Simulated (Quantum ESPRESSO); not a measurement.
Runs of Quantum ESPRESSO 7.5 on TiNi. It takes space group Pm-3m (No. 221, cubic). Conventional cell: a = 2.988 Å, b = 2.988 Å, c = 2.988 Å, α = 90.00°, β = 90.00°, γ = 90.00°. Around Ni (site symmetry m-3m) lie 8 Ti at 2.59 Å. Ti (site symmetry m-3m) is surrounded by 8 Ni at 2.59 Å. The cell comes from a database or a generator and needn't be the stable form of this composition.

```csv
task,level,potentials or basis,U,cell,k mesh,smearing,start of the occupations,hubbard projectors,q mesh,iterations,k mesh for the Wannier functions,gap on the mesh (eV),pressure (GPa),moment (μB),relaxed volume (Å³/atom)
Hubbard U by linear response,PBEsol+U,GBRV 1.5 PBEsol,"Ni d U = 0.0001 eV, Ti d U = 0.0001 eV",as given,8 × 8 × 8,gaussian 0.2 eV,default,ortho-atomic,1 × 1 × 1,-,-,none,(b),0.00,-
band structure,PBEsol,GBRV 1.5 PBEsol,-,as given,9 × 9 × 9,fermi-dirac 0.05 eV,-,-,-,-,-,none,-3.2,0.00,-
Wannier functions,PBEsol,GBRV 1.5 PBEsol,-,as given,7 × 7 × 7,fermi-dirac 0.05 eV,-,-,-,0,5 × 5 × 5,none,-3.4,0.00,-
relaxation of cell and atoms,PBEsol,GBRV 1.5 PBEsol,-,relaxed,9 × 9 × 9,fermi-dirac 0.05 eV,-,-,-,-,-,none,0.0,0.00,(a)
relaxation of cell and atoms,PBEsol+D4,GBRV 1.5 PBEsol,-,relaxed,9 × 9 × 9,fermi-dirac 0.05 eV,-,-,-,-,-,none,0.1,0.00,12.93
phonons,PBEsol,GBRV 1.5 PBEsol,-,relaxed,9 × 9 × 9,gaussian 0.2 eV,-,-,-,-,-,none,-0.1,0.00,-
relaxation of cell and atoms,PBEsol+rVV10,GBRV 1.5 PBEsol,-,relaxed,9 × 9 × 9,fermi-dirac 0.05 eV,-,-,-,-,-,none,0.2,0.00,12.80
```

Alike in all rows: spin collinear, ferromagnetic start; cutoff (eV) 612.

Fill in the values left out.

(a) 13.09; (b) -2.9.

Caveats: pairwise dispersion overbinds metals, which lowers pressure and volume (some runs); the computed U isn't converged in cell size (some runs); the U is typed as a test and isn't derived for this compound (some runs); the mesh is thin for the phonons of a metal (some runs); rVV10's parameter b was fitted to another functional (some runs).

A k mesh can miss the band edges.

A gap of «none» marks a metal or a gap under the smearing width.

Not every run made on this cell is shown here.

Run times: 7 timed runs behind this took 34 s to 7.5 min of wall time each (median 3.1 min), on 1 to 2 threads or MPI ranks of various Arm Neoverse and Intel Xeon processors. For example: PBEsol band structure (2 atoms), 34 s on 2 MPI ranks; PBEsol cell relaxation (2 atoms), 3 min on 2 MPI ranks; PBEsol+D4 cell relaxation (2 atoms), 3.1 min on 2 MPI ranks; PBEsol phonon run, 7.5 min on one thread. This isn't a like-for-like benchmark. The hosts were shared, so the times are rough.
